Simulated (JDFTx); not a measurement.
# Si (Fd-3m) in JDFTx: reference runs

Aim: a first look at Si with PBEsol, on the cell as given and on a disturbed one.

Program: JDFTx 1.7.0 (patched build). These are calculated values, not measurements. Logs are shortened: lines on timing, memory, paths and dates and some standing lists are left out, and cuts for length are marked. The log counts tension as positive stress, the text compression.

### Step 1. The structure

Symmetry: Fd-3m, No. 227, cubic system. The conventional cell has a = 5.444 Å, b = 5.444 Å, c = 5.444 Å, α = 90.00°, β = 90.00°, γ = 90.00°. Si (site symmetry -43m) is surrounded by 4 Si at 2.36 Å.

### Step 2. Single point, PBEsol

The input, Si.in:

```
lattice \
    0.0000000000     5.1435532945     5.1435532945 \
    5.1435532945     0.0000000000     5.1435532945 \
    5.1435532945     5.1435532945     0.0000000000
coords-type Lattice
ion Si     0.5000000000     0.5000000000     0.5000000000 1
ion Si     0.7500000000     0.7500000000     0.7500000000 1

ion-species pseudo/Si.upf
elec-cutoff 18 144
elec-ex-corr gga-PBEsol
kpoint-folding 8 8 8
elec-smearing Fermi 0.0018374661
elec-n-bands 9
electronic-SCF nIterations 100 energyDiffThreshold 1e-09
electronic-minimize nIterations 30 energyDiffThreshold 1e-7
converge-empty-states yes
forces-output-coords Cartesian

dump-name run.$VAR
dump End Ecomponents EigStats BandEigs Kpoints Forces Stress
```

Potentials or basis: PseudoDojo-SR-PBEsol-0.4.1-standard with smoothed tails.

Command:

```console
$ jdftx -c 1 -i Si.in -o Si.out
```

What it wrote:

```text
*************** JDFTx 1.7.0 (patched build) ***************

[... 9 lines left out ...]
---------- Initializing the Grid ----------
R =
[            0      5.14355      5.14355  ]
[      5.14355            0      5.14355  ]
[      5.14355      5.14355            0  ]
unit cell volume = 272.157
G =
[  -0.610783   0.610783   0.610783  ]
[   0.610783  -0.610783   0.610783  ]
[   0.610783   0.610783  -0.610783  ]
Minimum fftbox size, Smin = [  40  40  40  ]
Chosen fftbox size, S = [  40  40  40  ]

---------- Initializing tighter grid for wavefunction operations ----------
R =
[            0      5.14355      5.14355  ]
[      5.14355            0      5.14355  ]
[      5.14355      5.14355            0  ]
unit cell volume = 272.157
G =
[  -0.610783   0.610783   0.610783  ]
[   0.610783  -0.610783   0.610783  ]
[   0.610783   0.610783  -0.610783  ]
Minimum fftbox size, Smin = [  28  28  28  ]
Chosen fftbox size, S = [  28  28  28  ]

---------- Exchange Correlation functional ----------
Initalized PBEsol GGA exchange.
Initalized PBEsol GGA correlation.

---------- Setting up pseudopotentials ----------
Width of ionic core gaussian charges (only for fluid interactions / plotting) set to 0

Reading pseudopotential file 'pseudo/Si.upf':
  'Si' pseudopotential, 'PBESOL' functional
  Generated using ONCVPSP code by D. R. Hamann
  4 valence electrons, 2 orbitals, 6 projectors, 1001 radial grid points, with lMax = 2
    3S    l: 0   occupation:  2.0   eigenvalue: -0.395742
    3P    l: 1   occupation:  2.0   eigenvalue: -0.149099
  Core radius for overlap checks: 1.86 bohrs.

Initialized 1 species with 2 total atoms.

Folded 1 k-points by 8x8x8 to 512 k-points.

---------- Setting up k-points, bands, fillings ----------
Reduced to 29 k-points under symmetry.
Computing the number of bands and number of electrons
Calculating initial fillings.
nElectrons:   8.000000   nBands: 9   nStates: 29

----- Setting up reduced wavefunction bases (one per k-point) -----
average nbasis = 992.451 , ideal nbasis = 992.710

---------- Setting up ewald sum ----------
Optimum gaussian width for ewald sums = 2.336113 bohr.
Real space sum over 1331 unit cells with max indices [  5  5  5  ]
Reciprocal space sum over 2197 terms with max indices [  6  6  6  ]

---------- Allocating electronic variables ----------
Initializing wave functions:  linear combination of atomic orbitals
Note: number of bands (9) exceeds available atomic orbitals (8)
Si pseudo-atom occupations:   s ( 2 )  p ( 2 )
	FillingsUpdate:  mu: +0.255803453  nElectrons: 8.000000
LCAOMinimize: Iter:   0  F: -7.8701700009912496  |grad|_K:  8.114e-05  alpha:  1.000e+00
	FillingsUpdate:  mu: +0.255693335  nElectrons: 8.000000
LCAOMinimize: Iter:   1  F: -7.8701773271010094  |grad|_K:  1.722e-06  alpha:  9.472e-01  linmin:  3.304e-02  cgtest: -6.292e-02
	FillingsUpdate:  mu: +0.255694174  nElectrons: 8.000000
LCAOMinimize: Iter:   2  F: -7.8701773305255243  |grad|_K:  1.091e-07  alpha:  9.885e-01  linmin:  2.620e-04  cgtest:  8.345e-02
LCAOMinimize: Encountered beta<0, resetting CG.
	FillingsUpdate:  mu: +0.255694324  nElectrons: 8.000000
LCAOMinimize: Iter:   3  F: -7.8701773305387404  |grad|_K:  2.191e-09  alpha:  9.443e-01  linmin: -1.944e-02  cgtest:  3.613e-02
LCAOMinimize: Encountered beta<0, resetting CG.
LCAOMinimize: Converged (|Delta F|<1.000000e-06 for 2 iters).

-------- Electronic minimization -----------
Will mix electronic density at each iteration.
	FillingsUpdate:  mu: +0.255694324  nElectrons: 8.000000
	FillingsUpdate:  mu: +0.224242859  nElectrons: 8.000000
SCF: Cycle:  0   F: -7.929620553620623   dF: -5.944e-02   |Residual|: 6.278e-02   |deigs|: 1.347e-01
	FillingsUpdate:  mu: +0.227257405  nElectrons: 8.000000
SCF: Cycle:  1   F: -7.931288170193560   dF: -1.668e-03   |Residual|: 3.685e-02   |deigs|: 1.214e-02
	FillingsUpdate:  mu: +0.233276941  nElectrons: 8.000000
SCF: Cycle:  2   F: -7.931782568198264   dF: -4.944e-04   |Residual|: 6.656e-03   |deigs|: 6.026e-03
	FillingsUpdate:  mu: +0.232465523  nElectrons: 8.000000
SCF: Cycle:  3   F: -7.931788990733716   dF: -6.423e-06   |Residual|: 2.908e-03   |deigs|: 1.828e-03
	FillingsUpdate:  mu: +0.233116196  nElectrons: 8.000000
SCF: Cycle:  4   F: -7.931793370553952   dF: -4.380e-06   |Residual|: 2.779e-04   |deigs|: 6.733e-04
	FillingsUpdate:  mu: +0.233191486  nElectrons: 8.000000
SCF: Cycle:  5   F: -7.931793601563714   dF: -2.310e-07   |Residual|: 1.987e-04   |deigs|: 1.941e-04
	FillingsUpdate:  mu: +0.233164591  nElectrons: 8.000000
SCF: Cycle:  6   F: -7.931793701162142   dF: -9.960e-08   |Residual|: 2.365e-05   |deigs|: 2.708e-04
	FillingsUpdate:  mu: +0.233172388  nElectrons: 8.000000
SCF: Cycle:  7   F: -7.931793723739371   dF: -2.258e-08   |Residual|: 3.067e-05   |deigs|: 1.453e-04
	FillingsUpdate:  mu: +0.233167989  nElectrons: 8.000000
SCF: Cycle:  8   F: -7.931793733854708   dF: -1.012e-08   |Residual|: 3.094e-06   |deigs|: 2.182e-04
	FillingsUpdate:  mu: +0.233167445  nElectrons: 8.000000
SCF: Cycle:  9   F: -7.931793736905792   dF: -3.051e-09   |Residual|: 1.461e-06   |deigs|: 1.196e-04
	FillingsUpdate:  mu: +0.233167938  nElectrons: 8.000000
SCF: Cycle: 10   F: -7.931793738225753   dF: -1.320e-09   |Residual|: 1.935e-06   |deigs|: 1.665e-04
	FillingsUpdate:  mu: +0.233167687  nElectrons: 8.000000
SCF: Cycle: 11   F: -7.931793738538113   dF: -3.124e-10   |Residual|: 4.015e-07   |deigs|: 1.030e-04
	FillingsUpdate:  mu: +0.233167623  nElectrons: 8.000000
SCF: Cycle: 12   F: -7.931793738723007   dF: -1.849e-10   |Residual|: 2.129e-07   |deigs|: 3.305e-04
SCF: Converged (|Delta E|<1.000000e-09 for 2 iters).

Setting wave functions to eigenvectors of Hamiltonian
Converging empty states (this may take a while):
EmptyStates: None of the convergence criteria satisfied.
|deigs|: 2.113e-03

# Stress tensor in Cartesian coordinates [Eh/a0^3]:
[  2.18229e-05            0            0  ]
[            0  2.18229e-05            0  ]
[            0            0  2.18229e-05  ]

# Ionic positions in lattice coordinates:
ion Si   0.500000000000000   0.500000000000000   0.500000000000000 1
ion Si   0.750000000000000   0.750000000000000   0.750000000000000 1

# Forces in Cartesian coordinates:
force Si   0.000000000000000   0.000000000000000  -0.000000000000000 1
force Si   0.000000000000000  -0.000000000000000  -0.000000000000000 1

# Energy components:
   Eewald =       -8.3783295099159947
       EH =        0.5409193936098537
     Eloc =       -1.8456348410061159
      Enl =        1.2385254902996157
      Exc =       -3.0703706211364445
 Exc_core =        0.5310497793520969
       KE =        3.0520489813931668
-------------------------------------
     Etot =       -7.9317913274038219
       TS =        0.0000024113191848
-------------------------------------
        F =       -7.9317937387230071

IonicMinimize: Iter:   0  F: -7.931793738723007  |grad|_K:  4.565e-36
IonicMinimize: Converged (|grad|_K<1.000000e-04).

#--- Lowdin population analysis ---
# oxidation-state Si +0.034 +0.034

Dumping 'run.eigStats' ...
	eMin: -0.214447 at state 0 ( [ +0.000000 +0.000000 +0.000000 ] spin 0 )
	HOMO: +0.224419 at state 0 ( [ +0.000000 +0.000000 +0.000000 ] spin 0 )
	mu  : +0.233168
	LUMO: +0.243456 at state 17 ( [ +0.000000 +0.375000 +0.375000 ] spin 0 )
	eMax: +0.625756 at state 20 ( [ +0.000000 +0.500000 +0.500000 ] spin 0 )
	HOMO-LUMO gap: +0.019037
	Optical gap  : +0.092250 at state 0 ( [ +0.000000 +0.000000 +0.000000 ] spin 0 )
WARNING: the last solve of the electrons (or of bands or displaced states from it) ended unconverged.
Done!
```

Run time: 12 s. Hardware: 1 thread of Intel Xeon Platinum 8488C (Sapphire Rapids), shared host; peak memory 0.06 GiB.

What came out:

- Free energy: -215.8351 eV
- Pressure: -0.6 GPa
- Band gap on the k mesh: 0.52 eV, indirect (least direct gap 2.51 eV)

Caveat: the empty levels aren't tightly converged. A k mesh can miss the band edges.

### Step 3. Single point, PBEsol (atoms moved at random, drawn with an rms of 0.05 Å)

Si.in: that of step 2 with these lines changed.

```diff
@@ -5,4 +5,4 @@
 coords-type Lattice
-ion Si     0.5000000000     0.5000000000     0.5000000000 1
-ion Si     0.7500000000     0.7500000000     0.7500000000 1
+ion Si     0.5093070000     0.4893590000     0.5031720000 1
+ion Si     0.7438730000     0.7519100000     0.7438630000 1
 
@@ -20,2 +20,2 @@
 dump-name run.$VAR
-dump End Ecomponents EigStats BandEigs Kpoints Forces Stress
+dump End Ecomponents EigStats BandEigs Kpoints Forces Stress ElecDensity Dtot KEdensity
```

Potentials or basis: PseudoDojo-SR-PBEsol-0.4.1-standard with smoothed tails.

Command:

```console
$ jdftx -c 1 -i Si.in -o Si.out
```

Run time: 94 s. Hardware: 1 thread of Intel Xeon Platinum 8488C (Sapphire Rapids), shared host; peak memory 0.22 GiB.

Results (log left out):

| Quantity | Value |
| --- | --- |
| Free energy | -215.8045 eV |
| Pressure | -0.5 GPa |
| Largest force | 0.886 eV/Å |
| Band gap on the k mesh | 0.12 eV, indirect (least direct gap 1.98 eV) |

Forces in eV/Å, atoms in the order of the input:
```
Si   0.097 -0.877 -0.082
Si  -0.097  0.877  0.082
```

Stress tensor (GPa, compression positive):
```
-0.40  0.25  2.59
 0.25 -0.68 -0.30
 2.59 -0.30 -0.40
```

Levels at points of the mesh, in eV from the valence-band top:
| k point | band 1 | band 2 | band 3 | band 4 | band 5 | band 6 |
| --- | --- | --- | --- | --- | --- | --- |
| (0.00, 0.00, 0.00) | -12.28 | -0.65 | -0.33 | 0.00 | 1.98 | 2.17 |
| (0.00, 0.00, 0.50) | -10.01 | -7.20 | -1.75 | -1.36 | 1.06 | 2.68 |
| (0.00, 0.50, 0.00) | -9.87 | -7.48 | -1.66 | -1.33 | 1.14 | 2.80 |
| (0.00, 0.50, 0.50) | -8.18 | -8.13 | -3.20 | -3.16 | 0.25 | 0.29 |
| (0.50, 0.00, 0.00) | -10.04 | -7.12 | -1.73 | -1.42 | 1.04 | 2.70 |
| (0.50, 0.00, 0.50) | -8.35 | -7.93 | -3.31 | -3.08 | 0.12 | 0.43 |
| (0.50, 0.50, 0.00) | -8.17 | -8.13 | -3.20 | -3.17 | 0.25 | 0.28 |
| (0.50, 0.50, 0.50) | -9.88 | -7.48 | -1.66 | -1.32 | 1.14 | 2.80 |

Caveat: the empty levels aren't tightly converged. A k mesh can miss the band edges.
